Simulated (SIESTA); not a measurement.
Crystal: PbO (Litharge).

```
Pb O
1.0
     3.99000    0.00000    0.00000
     0.00000    3.99000    0.00000
     0.00000    0.00000    5.01000
Pb O
2 2
Direct
  0.50000 0.00000 0.76000
  0.00000 0.50000 0.24000
  0.50000 0.50000 0.00000
  0.00000 0.00000 0.00000
```

Base run:

| Item | Value |
| --- | --- |
| Program | SIESTA 5.4.2 |
| Functional | LDA |
| Potentials or basis | PseudoDojo 0.4 standard (LDA files) |
| Basis | DZP (energy shift 0.003 Ry; two zetas on semicore shells) |
| Grid cutoff | 800 Ry |
| Energy shift | 0.003 Ry |
| k mesh | 7 × 7 × 6 |
| Occupations | fermi-dirac, width 0.05 eV |
| Spin | no spin polarisation |

Its results: band gap on the k mesh 1.35 eV, indirect (least direct gap 2.20 eV); pressure -1.0 GPa; largest force 0.169 eV/Å.

Q: The run is repeated on the same cell with these changes: functional from LDA to PBEsol; potentials or basis from PseudoDojo 0.4 standard (LDA files) to PseudoDojo 0.4 standard (PBEsol files). What comes out?

A: Band gap on the k mesh 1.32 eV, indirect (least direct gap 2.21 eV); pressure 1.9 GPa; largest force 0.139 eV/Å.

Caveats: spin-orbit coupling is left out, which as a rule narrows the gap of such compounds by several tenths of an eV; the mesh misses the band edges, which the band path finds closer together; the basis of atomic orbitals isn't converged, which shifts pressures, moduli and gaps.

Wall times with 4 atoms in the input: LDA band structure, 1.7 min; PBEsol band structure, 1.8 min. They ran on one thread of Arm Neoverse V1. Launch command of the longer: `siesta PbO.fdf > PbO.out 2>&1`. The times give a sense of scale, and aren't a controlled comparison. The hosts were shared with other jobs.
